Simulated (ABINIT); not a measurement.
# AlAs (F-43m) in ABINIT: settings compared

The runs below take AlAs through relaxation of cell and atoms, single point, with PBEsol, PBE.

Program: ABINIT 10.8.3 (patched build). These are calculated values, not measurements. Logs are shortened: lines on timing, memory, paths and dates and some standing lists are left out, and cuts for length are marked. The log counts tension as positive stress, the text compression.

### Step 1. Starting point

The structure is cubic, space group F-43m (No. 216). The conventional cell has a = 5.661 Å, b = 5.661 Å, c = 5.661 Å, α = 90.00°, β = 90.00°, γ = 90.00°. As (site symmetry -43m) is surrounded by 4 Al at 2.45 Å. Al (site symmetry -43m) is surrounded by 4 As at 2.45 Å.

### Step 2. Relaxation of cell and atoms, PBEsol

run.abi reads:

```
pp_dirpath "./"
pseudos "As.GGA_PBE-JTH.xml, Al.GGA_PBE-JTH.xml"

acell 3*1.0
rprim
     0.0000000000     5.3486808231     5.3486808231
     5.3486808231     0.0000000000     5.3486808231
     5.3486808231     5.3486808231     0.0000000000
ntypat 2
znucl 33 13
natom 2
typat 1 2
chkprim 0
chksymtnons 0
tolsym 1.0e-6
xred
            3/4            3/4            3/4
            0.0            0.0            0.0

ecut 15.0
pawecutdg 30.0
ecutsm 0.5

kptopt 1
ngkpt 6 6 6
nshiftk 1
shiftk 0.0 0.0 0.0

ixc -116133

nband 13
occopt 3
tsmear 0.05 eV

nstep 80
tolvrs 1.0e-12

iomode 3
prteig 0
prtebands 0
prtwf 0
prtden 0

ionmov 22
optcell 2
ntime 50
tolmxf 2.0e-5
dilatmx 1.08
```

Potentials or basis: JTH PAW PBE v2.0.

Launch:

```bash
$ abinit run.abi > log 2>&1
```

run.abo:

```text
.Version 10.8.3 of ABINIT
 Symmetries : space group F-4 3 m (#216); Bravais cF (face-center cubic)
================================================================================
 Values of the parameters that define the memory need of the present run
     intxc =       0    ionmov =      22      iscf =      17    lmnmax =      18
     lnmax =       6     mgfft =      30  mpssoang =       3    mqgrid =    3001
     natom =       2  nloc_mem =       2    nspden =       1   nspinor =       1
    nsppol =       1      nsym =      24    n1xccc =       1    ntypat =       2
    occopt =       3   xclevel =       2
       mpw =        1079          nfft =       27000          nkpt =          16
 PAW method is used; the additional fine FFT grid is defined by:
   mgfftf=        45    nfftf =     91125
================================================================================
================================================================================

--------------------------------------------------------------------------------
------------- Echo of variables that govern the present computation ------------
--------------------------------------------------------------------------------
 -outvars: echo values of preprocessed input variables --------
            acell      1.0000000000E+00  1.0000000000E+00  1.0000000000E+00 Bohr
              amu      7.49215900E+01  2.69815390E+01
          chkprim           0
      chksymtnons           0
          dilatmx      1.08000000E+00
             ecut      1.50000000E+01 Hartree
           ecutsm      5.00000000E-01 Hartree
           ionmov          22
              ixc     -116133
         kptrlatt        6    0    0      0    6    0      0    0    6
          kptrlen      4.53850618E+01
            natom           2
            nband          13
            ngfft          30      30      30
          ngfftdg          45      45      45
             nkpt          16
            nstep          80
             nsym          24
            ntime          50
           ntypat           2
           occopt           3
          optcell           2
        pawecutdg      3.00000000E+01 Hartree
         pawxcdev           0
           prtden           0
        prtebands           0
           prteig           0
            prtwf           0
            rprim      0.0000000000E+00  5.3486808231E+00  5.3486808231E+00
                       5.3486808231E+00  0.0000000000E+00  5.3486808231E+00
                       5.3486808231E+00  5.3486808231E+00  0.0000000000E+00
          spgroup         216
           tolmxf      2.00000000E-05
           tolsym      1.00000000E-06
           tolvrs      1.00000000E-12
           tsmear      1.83746611E-03 Hartree
            typat      1  2
           useylm           1
           xangst      4.2455999971E+00  4.2455999971E+00  4.2455999971E+00
[... 375 lines left out ...]
    1       0.000000000000      0.000000000000      0.000000000000
    2       0.000000000000     -0.000000000000      0.000000000000

 cartesian coordinates (angstrom) at end:
    1      4.25923595562776     4.25923595562776     4.25923595562776
    2      0.00000000000000     0.00000000000000     0.00000000000000

 cartesian forces (hartree/bohr) at end:
    1     -0.00000000000000     0.00000000000000    -0.00000000000000
    2      0.00000000000000    -0.00000000000000     0.00000000000000
 frms,max,avg= 9.8009882E-32 9.8009882E-32   0.000E+00  0.000E+00  0.000E+00 h/b

 cartesian forces (eV/Angstrom) at end:
    1     -0.00000000000000     0.00000000000000    -0.00000000000000
    2      0.00000000000000    -0.00000000000000     0.00000000000000
 frms,max,avg= 5.0398708E-30 5.0398708E-30   0.000E+00  0.000E+00  0.000E+00 e/A
 length scales=  7.588471478334  7.588471478334  7.588471478334 bohr
              =  4.015646169197  4.015646169197  4.015646169197 angstroms
 Fermi (or HOMO) energy (hartree) =   0.18842   Average Vxc (hartree)=  -0.32886
 Eigenvalues (hartree) for nkpt=  16  k points:
 kpt#   1, nband= 13, wtk=  0.00463, kpt=  0.0000  0.0000  0.0000 (reduced coord)
  -1.09823   -1.09823   -1.09823   -1.09789   -1.09789   -0.27150    0.16387    0.16387
   0.16387    0.23276    0.31978    0.31978    0.31978
      occupation numbers for kpt#   1
   2.00000    2.00000    2.00000    2.00000    2.00000    2.00000    2.00000    2.00000
   2.00000    0.00000    0.00000    0.00000    0.00000
 prteigrs : prtvol=0 or 1, do not print more k-points.

--- !EnergyTerms
iteration_state     : {dtset: 1, itime: 3, icycle: 1, }
comment             : Components of total free energy in Hartree
kinetic             :  4.77549270413576E+00
hartree             :  4.04007700037052E+01
xc                  : -3.18845472626973E+00
Ewald energy        : -5.33480205976559E+01
psp_core            :  1.15242981378481E+00
local_psp           : -1.04622603620474E+02
PAW spherical_terms : -1.14895929158701E+00
internal            : -1.15979345714361E+02
'-kT*entropy'       : -2.39791230819382E-09
total_energy        : -1.15979345716759E+02
total_energy_eV     : -3.15595877285489E+03
...

--- !EnergyTermsDC
iteration_state     : {dtset: 1, itime: 3, icycle: 1, }
comment             : '"Double-counting" decomposition of free energy'
band_energy         : -1.10411274342854E+01
Ewald energy        : -5.33480205976559E+01
psp_core            :  1.15242981378481E+00
xc_dc               : -3.97349170031184E+01
PAW spherical_terms : -1.30077106913772E+01
internal            : -1.15979345912652E+02
'-kT*entropy'       : -2.39791230819382E-09
total_energy_dc     : -1.15979345915050E+02
total_energy_dc_eV  : -3.15595877825067E+03
...

--- !EnergyTermsWithPAWCore
iteration_state     : {dtset: 1, itime: 3, icycle: 1, }
comment             : 'Components of total free energy, including PAW core contributions'
Total energy        : -2.50177314142157E+03
Total energy DC     : -2.50177314161986E+03
Total energy (eV)   : -6.80767152510435E+04
Total energy DC (eV): -6.80767152564392E+04
...

 Cartesian components of stress tensor (hartree/bohr^3)
  sigma(1 1)= -1.72371615E-07  sigma(3 2)=  0.00000000E+00
  sigma(2 2)= -1.72371615E-07  sigma(3 1)=  0.00000000E+00
  sigma(3 3)= -1.72371615E-07  sigma(2 1)=  0.00000000E+00

-Cartesian components of stress tensor (GPa)         [Pressure=  5.0713E-03 GPa]
- sigma(1 1)= -5.07134801E-03  sigma(3 2)=  0.00000000E+00
- sigma(2 2)= -5.07134801E-03  sigma(3 1)=  0.00000000E+00
- sigma(3 3)= -5.07134801E-03  sigma(2 1)=  0.00000000E+00

== END DATASET(S) ==============================================================
================================================================================

 -outvars: echo values of variables after computation  --------
            acell      7.5884714783E+00  7.5884714783E+00  7.5884714783E+00 Bohr
           etotal     -1.1597934592E+02
            fcart     -9.8009881979E-32  9.8009881979E-32 -9.8009881979E-32
                       9.8009881979E-32 -9.8009881979E-32  9.8009881979E-32
            rprim      0.0000000000E+00  7.0710678119E-01  7.0710678119E-01
                       7.0710678119E-01  0.0000000000E+00  7.0710678119E-01
                       7.0710678119E-01  7.0710678119E-01  0.0000000000E+00
           strten     -1.7237161523E-07 -1.7237161523E-07 -1.7237161523E-07
                       0.0000000000E+00  0.0000000000E+00  0.0000000000E+00
           xangst      4.2592359556E+00  4.2592359556E+00  4.2592359556E+00
                       0.0000000000E+00  0.0000000000E+00  0.0000000000E+00
             xred      7.5000000000E-01  7.5000000000E-01  7.5000000000E-01
                       0.0000000000E+00  0.0000000000E+00  0.0000000000E+00
 Calculation completed.
```

It took 39 s on 1 thread of Arm Neoverse V1, shared host; peak memory 0.1 GiB.

What came out:

| Property | Result |
| --- | --- |
| Free energy | -3155.9588 eV |
| Relaxed volume | 22.89 Å³/atom |
| Relaxed cell | a = 4.016 Å, b = 4.016 Å, c = 4.016 Å, α = 60.00°, β = 60.00°, γ = 60.00° |
| Space group after relaxing (to 0.05 Å) | F-43m (No. 216) |
| Energy gained by relaxing | 0.5 meV/atom |
| Ionic steps | 3 |
| Pressure after relaxing | 0.0 GPa |
| Band gap on the k mesh | 1.33 eV, indirect (least direct gap 1.87 eV) |

Step by step:
```csv
step,energy change (eV),largest force (eV/Å),pressure (GPa),volume (Å³)
1,0.0000,0.0000,0.72,45.35
2,-0.0004,0.0000,0.55,45.45
3,-0.0010,0.0000,0.01,45.79
```

Final structure:
```yaml
crystal:
  lattice:
    - [0.00000, 2.83949, 2.83949]
    - [2.83949, 0.00000, 2.83949]
    - [2.83949, 2.83949, 0.00000]
  atoms:
    - { symbol: As, position: [0.75000, 0.75000, 0.75000] }
    - { symbol: Al, position: [0.00000, 0.00000, 0.00000] }
```

Caveat: the PAW data sets were made with another functional, which shifts forces and pressure a little.

### Step 3. Single point, PBEsol (cell relaxed)

run.abi reads:

```
# Pseudopotentials
pp_dirpath "./"
pseudos "As.GGA_PBE-JTH.xml, Al.GGA_PBE-JTH.xml"

# Structure
acell 4.0156461733 4.0156461733 4.0156461733 Angstrom
rprim
     0.0000000000     0.7071067812     0.7071067812
     0.7071067812     0.0000000000     0.7071067812
     0.7071067812     0.7071067812     0.0000000000
ntypat 2
znucl 33 13
natom 2
typat 1 2
xcart
     4.2592359600     4.2592359600     4.2592359600
     0.0000000000     0.0000000000     0.0000000000 Angstrom
chkprim 0
chksymtnons 0
tolsym 1.0e-6

# Plane-wave basis
ecut 15.0
pawecutdg 30.0

# k points
kptopt 1
ngkpt 6 6 6
nshiftk 1
shiftk 0.0 0.0 0.0

# Exchange and correlation
ixc -116133

# Bands and occupations
nband 13
occopt 3
tsmear 0.00183747

# SCF cycle
nstep 100
tolvrs 1.0e-9

# Output
iomode 3
prtwf 0
prtden 0
prteig 0
prtebands 0
enunit 1
```

Potentials or basis: JTH PAW PBE v2.0.

Launch:

```bash
$ abinit run.abi > log 2>&1
```

It took 13 s on 1 thread of Arm Neoverse V1, shared host; peak memory 0.09 GiB.

It converged, with:

```
Free energy                                           : -3155.9590 eV
Pressure                                              : -0.1 GPa
Band gap on the k mesh                                : 1.33 eV, indirect (least direct gap 1.87 eV)
Valence electrons inside the program's atomic spheres : As 12.74; Al 0.74
```

Levels at points of the mesh, in eV from the valence-band top:
| k point | band 6 | band 7 | band 8 | band 9 | band 10 | band 11 | band 12 | band 13 |
| --- | --- | --- | --- | --- | --- | --- | --- | --- |
| (0.00, 0.00, 0.00) | -11.85 | 0.00 | 0.00 | 0.00 | 1.87 | 4.24 | 4.24 | 4.24 |
| (0.50, 0.00, 0.00) | -10.45 | -5.56 | -0.82 | -0.82 | 2.03 | 4.63 | 4.63 | 7.56 |
| (0.50, 0.50, 0.00) | -9.91 | -5.41 | -2.17 | -2.17 | 1.33 | 2.22 | 10.20 | 10.20 |

Caveat: the PAW data sets were made with another functional, which shifts forces and pressure a little. A k mesh can miss the band edges.

### Step 4. Single point, PBE

run.abi reads:

```
# Pseudopotentials
pp_dirpath "./"
pseudos "As_ONCV_PBE-1.2.upf, Al_ONCV_PBE-1.2.upf"

# Structure
acell 7.5641769609 7.5641769609 7.5641769609
rprim
     0.0000000000     0.7071067812     0.7071067812
     0.7071067812     0.0000000000     0.7071067812
     0.7071067812     0.7071067812     0.0000000000
ntypat 2
znucl 33 13
natom 2
typat 1 2
xcart
     8.0230212347     8.0230212347     8.0230212347
     0.0000000000     0.0000000000     0.0000000000

# Plane-wave basis
ecut 38.0

# k points
kptopt 1
ngkpt 6 6 6
nshiftk 1
shiftk 0.0 0.0 0.0

# Exchange and correlation
ixc 11

# Bands and occupations
nband 12
occopt 3
tsmear 0.05 eV

# SCF cycle
nstep 100
tolvrs 1.0e-10

# Output
iomode 3
prtwf 0
prtden 0
prteig 0
prtebands 0
prtvol 2
```

Potentials or basis: SG15 NC PBE v1.2.

Launch:

```bash
$ abinit run.abi > log 2>&1
```

Run time: 33 s. Hardware: 1 thread of Arm Neoverse N1, shared host; peak memory 0.08 GiB.

It converged, with:

* Free energy: -2056.6775 eV
* Pressure: 2.6 GPa
* Band gap on the k mesh: 1.42 eV, indirect (least direct gap 2.03 eV)
* Valence electrons inside the program's atomic spheres: As 2.49; Al 8.88

Levels at points of the mesh, in eV from the valence-band top:
```tsv
k point	band 6	band 7	band 8	band 9	band 10	band 11
(0.00, 0.00, 0.00)	0.00	0.00	0.00	2.03	4.28	4.28
(0.50, 0.00, 0.00)	-5.58	-0.83	-0.83	2.13	4.68	4.68
(0.50, 0.50, 0.00)	-5.44	-2.18	-2.18	1.42	2.29	10.33
```

### Step 5. Single point, PBE

run.abi reads:

```
pp_dirpath "./"
pseudos "33_As_15_1.8_2.1_pbe_n_v1.0.psp8, 13_Al_3_1.9_1.9_pbe_n_v1.0.psp8"

acell 3*1.0 Angstrom
rprim
     0.0000000000     2.8304000000     2.8304000000
     2.8304000000     0.0000000000     2.8304000000
     2.8304000000     2.8304000000     0.0000000000
ntypat 2
znucl 33 13
natom 2
typat 1 2
xred
     0.7500000000     0.7500000000     0.7500000000
     0.0000000000     0.0000000000     0.0000000000

ecut 34.0

kptopt 1
ngkpt 6 6 6
nshiftk 1
shiftk 0.0 0.0 0.0

ixc 11

nband 13
occopt 3
tsmear 0.05 eV

nstep 100
tolvrs 1.0e-10

iomode 3
prtwf 0
prtden 0
prteig 0
prtebands 0
enunit 1
```

Potentials or basis: SPMS NC PBE v1.0.

Launch:

```bash
$ abinit run.abi > log 2>&1
```

It took 27 s on 1 thread of Arm Neoverse N1, shared host; peak memory 0.08 GiB.

Results (log left out):

```
Free energy                                           : -2756.9997 eV
Pressure                                              : 2.6 GPa
Band gap on the k mesh                                : 1.44 eV, indirect (least direct gap 2.05 eV)
Valence electrons inside the program's atomic spheres : As 12.42; Al 0.88
```

Levels at points of the mesh, in eV from the valence-band top:
```
           k point  band 6  band 7  band 8  band 9  band 10  band 11  band 12  band 13
(0.00, 0.00, 0.00)  -11.87    0.00    0.00    0.00     2.05     4.30     4.30     4.30
(0.50, 0.00, 0.00)  -10.45   -5.57   -0.82   -0.82     2.15     4.69     4.69     7.76
(0.50, 0.50, 0.00)   -9.91   -5.43   -2.17   -2.17     1.44     2.31    10.33    10.33
```

A k mesh can miss the band edges. PBE gaps usually lie below the measured ones, often by a third to a half.

### Step 6. Single point, PBEsol

run.abi reads:

```
pp_dirpath "./"
pseudos "As.upf, Al.upf"

acell 7.5641769609 7.5641769609 7.5641769609
rprim
     0.0000000000     0.7071067812     0.7071067812
     0.7071067812     0.0000000000     0.7071067812
     0.7071067812     0.7071067812     0.0000000000
ntypat 2
znucl 33 13
natom 2
typat 1 2
xred
     0.7500000000     0.7500000000     0.7500000000
     0.0000000000     0.0000000000     0.0000000000

ecut 38.0

kptopt 1
ngkpt 6 6 6
nshiftk 1
shiftk 0.0 0.0 0.0

ixc -116133

nband 13
occopt 3
tsmear 0.05 eV

nstep 100
tolvrs 1.0e-10

iomode 3
prtwf 0
prtden 0
prteig 0
prtebands 0
enunit 2
```

Potentials or basis: PseudoDojo NC SR PBEsol v0.4.1 standard.

Launch:

```bash
$ abinit run.abi > log 2>&1
```

Run time: 40 s. Hardware: 1 thread of Arm Neoverse N1, shared host; peak memory 0.09 GiB.

The run converged. Its results:

```
Free energy                                           : -2946.5635 eV
Pressure                                              : -0.3 GPa
Band gap on the k mesh                                : 1.32 eV, indirect (least direct gap 1.95 eV)
Valence electrons inside the program's atomic spheres : As 12.43; Al 0.89
```

Levels at points of the mesh, in eV from the valence-band top:
```tsv
k point	band 5	band 6	band 7	band 8	band 9	band 10	band 11	band 12	band 13
(0.00, 0.00, 0.00)	-34.46	-11.90	0.00	0.00	0.00	1.95	4.26	4.26	4.26
(0.50, 0.00, 0.00)	-34.46	-10.47	-5.60	-0.83	-0.83	2.07	4.64	4.64	7.59
(0.50, 0.50, 0.00)	-34.46	-9.93	-5.44	-2.19	-2.19	1.32	2.23	10.26	10.26
```

A k mesh can miss the band edges. A hybrid or GW would open this gap; PBEsol tends to underestimate it.

### Step 7. The runs side by side

```csv
task,level,potentials or basis,cell,cutoff (eV),cell freedom (optcell),optimiser (ionmov),cutoff smearing ecutsm (Ha),force stop (Ha/bohr),fine-grid cutoff,gap on the mesh (eV),pressure (GPa)
relaxation of cell and atoms,PBEsol,JTH PAW PBE v2.0,relaxed,408,2,22,0.5,2e-05,816.342 eV,1.33,0.0
single point,PBEsol,JTH PAW PBE v2.0,cell relaxed,408,-,-,-,-,816.342 eV,1.33,-0.1
single point,PBE,SG15 NC PBE v1.2,as given,1034,-,-,-,-,-,1.42,2.6
single point,PBE,SPMS NC PBE v1.0,as given,925,-,-,-,-,-,1.44,2.6
single point,PBEsol,PseudoDojo NC SR PBEsol v0.4.1 standard,as given,1034,-,-,-,-,-,1.32,-0.3
```

Alike in all rows: no spin polarisation; k mesh 6 × 6 × 6; smearing fermi-dirac 0.05 eV.

Caveats: the PAW data sets were made with another functional, which shifts forces and pressure a little (some runs).

Absolute energies hang on the potentials; compare differences alone.
